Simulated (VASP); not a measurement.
Set up this calculation in VASP 6.6.1, as the native input.

* Task: single point
* Functional: LDA
* Potentials or basis: VASP PAW LDA potentials, release 64 (Ba_sv, O)
* Cutoff: 520 eV
* k mesh: 6 × 6 × 6
* Occupations: gaussian, width 0.05 eV
* Spin: no spin polarisation
* Dipole correction: no
* Further INCAR settings: ALGO = Fast; EDIFF = 1e-06; NBANDS = 24

The structure of BaO lies in POSCAR:

```
BaO
1.0
    4.7592170000      0.0000000000      0.0000000000
    0.0000000000      4.7592170000      0.0000000000
    0.0000000000      0.0000000000      3.9513570000
Ba O
2 2
Direct
    0.0000000000      0.5000000000      0.2724600000
    0.5000000000      0.0000000000      0.7275400000
    0.5191437783      0.5000000000     -0.0104318277
    0.0191437783      0.0000000000     -0.0104318277
```

The cell comes from a database or a generator and needn't be the stable form of this composition.

The cell isn't the ideal one: all O atoms moved -0.100 Å, as atom 3 towards its neighbour atom 1 (Ba) at 2.612 Å.

These files were run (other wordings do the same):

INCAR

```
SYSTEM = BaO
ALGO = Fast ; EDIFF = 1E-6
ENCUT = 520 ; GGA = CA
ISIF = 2 ; ISMEAR = 0
LASPH = .TRUE. ; LCHARG = .FALSE.
LREAL = .FALSE. ; LWAVE = .FALSE.
NBANDS = 24 ; NELM = 100
PREC = Accurate ; SIGMA = 0.05
```

KPOINTS

```
k-points
0
G
  6 6 6
  0 0 0
```

Potentials or basis: VASP PAW LDA potentials, release 64 (Ba_sv, O).

Launch:

```sh
$ cat potpaw_LDA.64/Ba_sv/POTCAR potpaw_LDA.64/O/POTCAR > POTCAR
$ mpirun -np 1 vasp_std > vasp.out
```

It gave:

```
Pressure               : -4.9 GPa
Largest force          : 0.367 eV/Å
Band gap on the k mesh : 2.57 eV, indirect (least direct gap 2.63 eV)
```

Caveat: spin-orbit coupling is left out, which moves the levels of the heavy elements.

It took 85 s on 1 thread of Intel(R) Xeon(R) 6975P-C (Granite Rapids), with other jobs on the host, peak memory 0.26 GiB.
